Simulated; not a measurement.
Input file:

```yaml
crystal:
  lattice:
    - [4.003, 0.0, 0.0]
    - [0.0, 4.003, 0.0]
    - [0.0, 0.0, 4.003]
  atoms:
    - { symbol: Sr, position: [0.5, 0.5, 0.5] }
    - { symbol: Cd, position: [0.0, 0.0, 0.0] }
basis:
  ecutwfc: 500
kpoints:
  mp_grid: { grid: [10, 10, 10] }
hamiltonian:
  xc: r2scan
scf:
  occupations: { method: gaussian, width: 0.1 }
output:
  forces: true
  stress: true
  eigenvalues: true
  populations: true
```

Launched with
```bash
dft run input.yaml --threads 1 --pin off --max-ram 2560MiB --backend cpu --events-out ev --progress --plain --runs-dir out
```

Computed with an electronic-structure code, DFT r2SCAN, scalar-relativistic, plane waves, PAW.

Abridged output (iterations and final results):

```
SCF iter   1: F=—  HF=-11823.931784 eV  |F-HF|=—  |Δ(HF+E_count)|=         —  Δρ=4.27e-3  dr2=1.34e-2  dr2_τ=7.12e-3  ethr=1.77e-3  ⟨swp⟩=6.5  Hψ=5746  notcnv=0
SCF iter   2: F=—  HF=-11823.983146 eV  |F-HF|=—  |Δ(HF+E_count)|=   5.14e-2  Δρ=2.80e-3  dr2=7.73e-3  dr2_τ=2.78e-4  ethr=4.47e-5  ⟨swp⟩=2.2  Hψ=2303  notcnv=0  defer=10
SCF iter   3: F=—  HF=-11823.982836 eV  |F-HF|=—  |Δ(HF+E_count)|=   3.11e-4  Δρ=7.65e-4  dr2=9.24e-4  dr2_τ=6.50e-5  ethr=2.58e-5  ⟨swp⟩=2.8  Hψ=1640  notcnv=0  defer=10
SCF iter   4: F=—  HF=-11823.982839 eV  |F-HF|=—  |Δ(HF+E_count)|=   2.87e-6  Δρ=3.70e-4  dr2=8.81e-5  dr2_τ=4.79e-6  ethr=3.08e-6  ⟨swp⟩=2.2  Hψ=1524  notcnv=0  defer=10
SCF iter   5: F=—  HF=-11823.982827 eV  |F-HF|=—  |Δ(HF+E_count)|=   1.18e-5  Δρ=9.41e-5  dr2=1.14e-5  dr2_τ=4.33e-7  ethr=2.94e-7  ⟨swp⟩=2.1  Hψ=1497  notcnv=0  defer=10
SCF iter   6: F=—  HF=-11823.982831 eV  |F-HF|=—  |Δ(HF+E_count)|=   4.59e-6  Δρ=1.93e-5  dr2=2.22e-7  dr2_τ=1.69e-8  ethr=3.81e-8  ⟨swp⟩=2.0  Hψ=1620  notcnv=0  defer=10
SCF iter   7: F=-11823.982832 eV  HF=-11823.982832 eV  |F-HF|=2.84e-8  |Δ(HF+E_count)|=   4.24e-7  Δρ=4.63e-6  dr2=1.30e-8  dr2_τ=1.71e-9  ethr=3.33e-10  ⟨swp⟩=8.6  Hψ=5612  notcnv=0
SCF 1 converged in 7 iterations: F = -11823.982832 eV  dr2 = 1.30e-8
SCF converged after 7 iterations
Free energy (F): -11823.982832 eV
Harris-Foulkes:  -11823.982832 eV  (|F-HF|=2.84e-8)
Internal energy: -11823.976130 eV  (E = F + TS)
E sigma→0 (E₀):  -11823.979481 eV
Entropy (-TS):   -0.006702 eV (-3.351 meV/atom)
Fermi energy:    9.186718 eV
--- Per-component energies (eV) ---
  E_band       = -613.684746
  E_kinetic    = 750.302082
  E_local      = -4453.217857  (includes V_loc(G=0)·N_el)
  E_nonlocal   = 233.223096
  E_hartree    = 1925.851438
  E_xc         = -331.689453
  E_vxc        = -424.313444  (∫ρ·V_xc dr)
  E_paw        = -6819.196490  (= ΣΔE_a)
  E_vpaw       = -598.887536  (= ΣTr[D̂ρ^β])
  E_aug_tail   = 0.000005  (compensation charges beyond the density's cutoff)
  E_vtau       = 27.504578  (kinetic-family band-sum trace: ∫τ·v_τ [+ j·A + Jᵃ·Aᵃ] dr)
  E_ewald      = -3128.538143
  E_core_change = -0.710807  (= ΣΔE_core)
  E_smearing   = -0.006702  (= −TS)
--- Forces (eV/Å), atoms counted from 1 ---
  atom   1  Sr     0.00000000     0.00000000     0.00000000
  atom   2  Cd     0.00000000     0.00000000     0.00000000
--- Stress (GPa, compression-positive) ---
        0.889946       0.000000       0.000000
        0.000000       0.889946       0.000000
        0.000000       0.000000       0.889946
  P = ⅓ Tr σ = 0.8899 GPa (8.899 kbar)
--- Band table (eV; the first three rows and the last of 56) ---
  k-point 0: bands = ["-96.4115", "-56.5315", "-56.5315", "-56.5315", "-27.9277", "-9.2510", "-9.2510", "-9.2510", "0.1403", "0.1403", "0.3051", "0.3051", "0.3051", "3.1138", "10.8274", "10.8274", "13.4199", "13.4199", "13.4199"]
  k-point 1: bands = ["-96.4115", "-56.5316", "-56.5315", "-56.5315", "-27.9265", "-9.2735", "-9.2493", "-9.2493", "0.1429", "0.1581", "0.3016", "0.3016", "0.3062", "3.2351", "10.5874", "10.8652", "13.1022", "13.1022", "13.2405"]
  k-point 2: bands = ["-96.4115", "-56.5317", "-56.5315", "-56.5315", "-27.9235", "-9.3318", "-9.2449", "-9.2449", "0.1499", "0.2046", "0.2925", "0.2925", "0.3091", "3.5913", "9.7608", "10.9703", "12.5656", "12.5656", "13.3566"]
  k-point 55: bands = ["-96.4115", "-56.5320", "-56.5320", "-56.5320", "-27.8923", "-9.4134", "-9.4134", "-9.4134", "0.2161", "0.2161", "0.2161", "0.4483", "0.4483", "8.3628", "8.3628", "8.3628", "8.5124", "14.2285", "14.2285"]
--- Löwdin populations: 2 sites ---
  site symbol q [e]
     0     Sr      9.2345
     1     Cd     19.6557
  spilling = 0.036992 (of n_electrons = 30.000000)
```

Self-consistency was reached.

It took 9 s on 1 thread of Arm Neoverse V2, on a shared host, peak memory 0.52 GiB.